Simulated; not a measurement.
Crystal: TiSeS.

```
CELL_PARAMETERS angstrom
3.48827 0.00000 0.00000
-1.74413 3.02093 0.00000
0.00000 0.00000 6.18189
ATOMIC_POSITIONS crystal
Se 0.66667 0.33333 0.24321
Ti 0.33333 0.66667 0.98598
S 0.00000 0.00000 0.77081
```

The cell comes from a database or a generator and needn't be the stable form of this composition.

```yaml
Program: an electronic-structure code
Task: relaxation of cell and atoms
Functional: PBEsol
Potentials_or_basis: built-in PAW
Cutoff: "420 eV (not typed: the program's choice for these potentials)"
k_mesh: 9 × 9 × 5
Occupations: fermi-dirac, width 0.05 eV
Spin: no spin polarisation
Hubbard_terms: Ti d U = 6 eV
```

At the start: volume 21.71 Å³/atom.

Where does the relaxation end?

It ends after 7 steps and the volume is 22.28 Å³/atom (+2.6 %); space group P3m1 (No. 156, to 0.05 Å).

Step by step:
```csv
step,energy change (eV),largest force (eV/Å),volume (Å³)
1,0.0000,0.4277,65.14
2,-0.0350,0.2210,69.19
3,-0.0423,0.1359,67.82
4,-0.0434,0.0407,67.43
5,-0.0438,0.0133,67.02
6,-0.0438,0.0017,66.83
7,-0.0440,0.0016,66.83
```

Final structure:
```
Se Ti S
1.0
     3.57592    0.00000    0.00000
    -1.78796    3.09683    0.00000
     0.00000    0.00000    6.03469
Se Ti S
1 1 1
Direct
  0.66667 0.33333 0.24590
  0.33333 0.66667 0.98774
  0.00000 0.00000 0.76636
```

Caveat: the plane-wave basis is chosen anew once the cell has moved, so the energies of steps on either side of that aren't comparable; this functional lacks dispersion, which binds the layers, so the pressure and a relaxed spacing across them are unreliable; the PAW data sets come from PBE, with cores solved anew for the run's functional, which leaves a small shift of forces and pressure.

The PBEsol+U cell relaxation behind this (3 atoms in its input) needed 32 s (wall time) on 2 threads of Arm Neoverse V2, with a peak memory of 0.47 GiB. The command was `dft run input.yaml --threads 2 --pin off --max-ram 5632MiB --backend cpu --events-out ev --progress --plain --runs-dir out`. The host was shared, so the time is rough. The program was a development build.
